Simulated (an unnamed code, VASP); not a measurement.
Given: the input of a run of the unnamed code on GaAs.

input.yaml

```yaml
crystal:
  lattice:
    - [-2.4445587323, 2.5961360723, 1.4647652292]
    - [2.4445587323, -2.5961360723, 1.4647652292]
    - [2.4445587323, 2.5961360723, -1.4647652292]
  atoms:
    - { symbol: As, position: [0.952416, 0.952416, 0.0] }
    - { symbol: Ga, position: [0.602063, 0.102063, 0.5] }
hamiltonian:
  xc: pbe
  pseudopotentials: { kind: paw }
kpoints:
  mp_grid: { grid: [10, 10, 10] }
scf:
  occupations: { method: fermi_dirac, width: 0.05 }
output:
  forces: true
  stress: true
  eigenvalues: true
```

Potentials or basis: unnamed-code PAW.

The run is started by

```sh
$ dft run input.yaml --threads 2 --pin off --max-ram 5120MiB --backend cpu --events-out ev --progress --plain --runs-dir out
```

Task: Set up the same calculation for VASP 6.6.1. Potentials there: VASP PAW PBE potentials, release 64 (As, Ga_d).

Result: As run (the cutoff follows the program's own potentials):

Contents of INCAR:

```
ALGO     = Normal         # electronic algorithm
EDIFF    = 1E-7           # SCF threshold, eV
ENCUT    = 520            # plane-wave cutoff, eV
GGA      = PE             # functional
ISIF     = 2              # what is computed and relaxed
ISMEAR   = -1             # smearing method
LASPH    = True           # aspherical terms in the spheres
LCHARG   = False          # write CHGCAR
LREAL    = False          # projectors in reciprocal space
LWAVE    = False          # write WAVECAR
NBANDS   = 16             # bands
NELM     = 80             # most SCF steps
PREC     = Accurate       # precision mode
SIGMA    = 0.05           # smearing width, eV
```

File KPOINTS:

```
k-points
0
Gamma
  10 10 10
```

POSCAR

```
GaAs
1.0
   -2.4445587323      2.5961360723      1.4647652292
    2.4445587323     -2.5961360723      1.4647652292
    2.4445587323      2.5961360723     -1.4647652292
As Ga
1 1
Direct
    0.9524160000      0.9524160000      0.0000000000
    0.6020630000      0.1020630000      0.5000000000
```

Potentials or basis: VASP PAW PBE potentials, release 64 (As, Ga_d).

The run is started by

```console
$ cat potpaw_PBE.64/As/POTCAR potpaw_PBE.64/Ga_d/POTCAR > POTCAR
$ mpirun -np 1 vasp_std > vasp.out
```

Both were run:

|  | VASP | unnamed code | unnamed code less VASP |
| --- | --- | --- | --- |
| gap on the k mesh at the Fermi level (eV) | none | none | - |
| pressure (GPa) | 2.9 | 2.7 | -0.19 |
| largest component of the traceless stress (GPa) | 0.85 | 0.89 | +0.040 |
| rms of the force components (eV/Å) | 0.004 | 0.006 | +0.0014 |

Atom by atom the forces differ by 0.001 eV/Å (rms over components). A gap of «none» marks a metal or a gap that the smearing closes. The two sets of potentials don't hold the same shells in valence.

Time and hardware:

|  | unnamed code | VASP |
| --- | --- | --- |
| wall time | 4.4 s | not given |
| run on | 2 threads | 1 core |
| processor | Arm Neoverse V2 | Intel Xeon Platinum 8488C (Sapphire Rapids) |
| launch command | `dft run input.yaml --threads 2 --pin off --max-ram 5120MiB --backend cpu --events-out ev --progress --plain --runs-dir out` | `mpirun -np 1 vasp_std > vasp.out` |

Each time is that of a single run on a host shared with other jobs, which can slow it. A time includes anything else that the run computed. The unnamed code was a development build. These times show the scale of the cost.
